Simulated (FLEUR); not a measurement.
# TePd (P6_3/mmc) in FLEUR: a series of runs, part 2 of 2

FLEUR MaX-R8.1 (later development tree).

### Step 5. Equation of state, r2SCAN, 21.17 Å³/atom

Changes to inp.xml since step 4:

```diff
@@ -27,3 +27,3 @@
       <xi:include xmlns:xi="http://www.w3.org/2001/XInclude" href="sym.xml"> </xi:include>
-      <bulkLattice scale="0.9864848297">
+      <bulkLattice scale="1.0000000000">
          <bravaisMatrix>
```

Started as:

```
$ inpgen -f crystal.txt -profile fastHighL
$ # inp.xml edited to the form shown
$ fleur_MPI
```

Run time: 3.3 min. Hardware: 1 thread of AMD EPYC 7R43 (Zen 3), shared host; peak memory 0.11 GiB.

It converged, with:

```yaml
Free_energy: -644587.7342 eV
Band_gap_on_the_k_mesh: none (metal or under the smearing width)
Valence_electrons_inside_the_program's_atomic_spheres: Te 18.77; Pd 16.68 (radii Te 2.24, Pd 2.41 bohr)
```

Caveat: the meta-GGA is that of a development version, with a GGA for the radial functions and cores and without core tails.

### Step 6. Equation of state, r2SCAN, 22.02 Å³/atom (volume scaled by 1.04)

Changes to inp.xml since step 5:

```diff
@@ -27,3 +27,3 @@
       <xi:include xmlns:xi="http://www.w3.org/2001/XInclude" href="sym.xml"> </xi:include>
-      <bulkLattice scale="1.0000000000">
+      <bulkLattice scale="1.0131594038">
          <bravaisMatrix>
```

Potentials or basis: all-electron, FLAPW.

Started as:

```
$ inpgen -f crystal.txt -profile fastHighL
$ # inp.xml edited to the form shown
$ fleur_MPI
```

It took 3.5 min on 1 thread of AMD EPYC 7R43 (Zen 3), shared host; peak memory 0.11 GiB.

Results (log left out):

| Property | Result |
| --- | --- |
| Free energy | -644587.7513 eV |
| Band gap on the k mesh | none (metal or under the smearing width) |
| Valence electrons inside the program's atomic spheres | Te 18.75; Pd 16.64 (radii Te 2.24, Pd 2.41 bohr) |

Caveat: the meta-GGA is that of a development version, with a GGA for the radial functions and cores and without core tails.

### Step 7. Equation of state, r2SCAN, 22.44 Å³/atom (volume scaled by 1.06)

Changes to inp.xml since step 6:

```diff
@@ -27,3 +27,3 @@
       <xi:include xmlns:xi="http://www.w3.org/2001/XInclude" href="sym.xml"> </xi:include>
-      <bulkLattice scale="1.0131594038">
+      <bulkLattice scale="1.0196128224">
          <bravaisMatrix>
```

Started as:

```
$ inpgen -f crystal.txt -profile fastHighL
$ # inp.xml edited to the form shown
$ fleur_MPI
```

Wall time 3.8 min (1 thread of AMD EPYC 7R43 (Zen 3), shared host); peak memory 0.1 GiB.

The run converged. Its results:

| Item | Value |
| --- | --- |
| Free energy | -644587.7289 eV |
| Band gap on the k mesh | none (metal or under the smearing width) |
| Valence electrons inside the program's atomic spheres | Te 18.74; Pd 16.61 (radii Te 2.24, Pd 2.41 bohr) |

Caveat: the meta-GGA is that of a development version, with a GGA for the radial functions and cores and without core tails.

### Step 8. Equation of state, r2SCAN

This step only gathers the single runs of the series.

What came out:

```
Equilibrium volume                        : 21.75 Å³/atom
Bulk modulus at fixed shape and positions : 104 GPa
```

Energy against volume, from the lowest point:
| volume (Å³/atom) | energy (meV/atom) |
| --- | --- |
| 19.900 | 60.72 |
| 20.324 | 34.14 |
| 21.171 | 4.29 |
| 22.018 | 0.00 |
| 22.441 | 5.61 |

Caveat: the meta-GGA is that of a development version, with a GGA for the radial functions and cores and without core tails; the cell was scaled at fixed shape and fractional positions, which overstates the stiffness of a crystal with free parameters, most of all of layers and chains. Spin-orbit coupling is left out, which matters for the levels of Te.
